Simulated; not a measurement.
Runs of the program on ScF3. Symmetry: Pm-3m, No. 221, cubic system. The conventional cell has a = 4.012 Å, b = 4.012 Å, c = 4.012 Å, α = 90.00°, β = 90.00°, γ = 90.00°. Sc (site symmetry m-3m) is surrounded by 6 F at 2.01 Å. Around F (site symmetry 4/mmm) lie 2 Sc at 2.01 Å.

```tsv
task	level	potentials or basis	spin	U	fixed moment (μB)	cell	k mesh	cutoff (eV)	smearing	scf mixing preconditioner	search for lower states	start of the occupations	double counting	hubbard projectors	basis error allowed	other keys	mesh quality	gap on the mesh (eV)	pressure (GPa)	moment (μB)	relaxed volume (Å³/atom)	largest force (eV/Å)
single point	PBE+D4	all-electron PAW datasets made for the crystal	off	-	-	atoms moved at random	7 × 7 × 7	420	methfessel-paxton 0.1 eV	kerker_dos	-	-	-	-	-	scf.mixing.preconditioner = kerker_dos	not flagged	6.40	2.9	-	-	0.78
single point	PBEsol+D4	all-electron LAPW, scalar-relativistic	collinear, program default start	-	1.0	as given	7 × 7 × 7	413	gaussian 0.01 eV	-	off	-	-	-	0.0005 eV/atom	-	not flagged	-	6.9	-	-	-
relaxation of cell and atoms	RPBE+U	all-electron LAPW, inner shells corrected to Dirac's equation	collinear, random start	Sc d U = 3 eV	-	relaxed from: volume scaled by 1.08	7 × 7 × 7	-	fermi-dirac 0.025 eV	-	off	hund_eg_first	amf	ortho-atomic	0.001 eV/atom	-	not flagged	(b)	0.0	0.00	17.29	-
single point	PBE	all-electron LAPW, scalar-relativistic	off	-	-	as given	3 × 3 × 3	355	fermi-dirac 0.03 eV	-	-	-	-	-	0.002 eV/atom	-	coarse	6.48	3.8	-	-	-
relaxation of cell and atoms	r2SCAN-PBE	all-electron LAPW, inner shells corrected to Dirac's equation	collinear, random start	-	-	relaxed	7 × 7 × 7	-	gaussian 0.05 eV	-	-	-	-	-	0.0001 eV/atom	hamiltonian.pseudopotentials.lapw.basis_error = 0.0001	not flagged	7.35	0.0	0.00	(a)	-
band structure	PBEsol+D3(BJ)+U	all-electron LAPW, scalar-relativistic	off	Sc d U = 4 eV	-	atoms moved at random, drawn with an rms of 0.1 Å	7 × 7 × 7	413	fixed	-	-	auto	amf	ortho-atomic	0.001 eV/atom	-	not flagged	6.49	0.2	-	-	1.01
```

Problem. Fill in the values left out.

Solution. (a) 16.16; (b) 6.16.

Caveats: some runs use coarse meshes; an odd mesh through Γ misses points on the zone boundary, where band edges often lie (some runs); U is the effective U less J, on atomic orbitals that reach past the spheres (some runs); the starting moments weren't kept (some runs); the total moment is fixed, so each spin has its own Fermi level (some runs); the typed start of the occupations wasn't kept (some runs).

The runs don't all hold the same shells in valence.

Wall-clock times with 4 atoms in the input: PBE single point, 2.3 s; PBEsol+D4 single point, 15 s; PBE+D4 single point, 57 s; r2SCAN-PBE cell relaxation, 94 s; PBEsol+D3(BJ)+U band structure, 3.1 min; RPBE+U cell relaxation, 3.3 min. They ran on 2 threads of Arm Neoverse V1 or Arm Neoverse V2. Launch command: `dft run input.yaml --threads 2 --pin off --max-ram 6144MiB --backend cpu --events-out ev --progress --plain --runs-dir out`. This isn't a like-for-like benchmark. The hosts were shared with other jobs. The program was a development build.
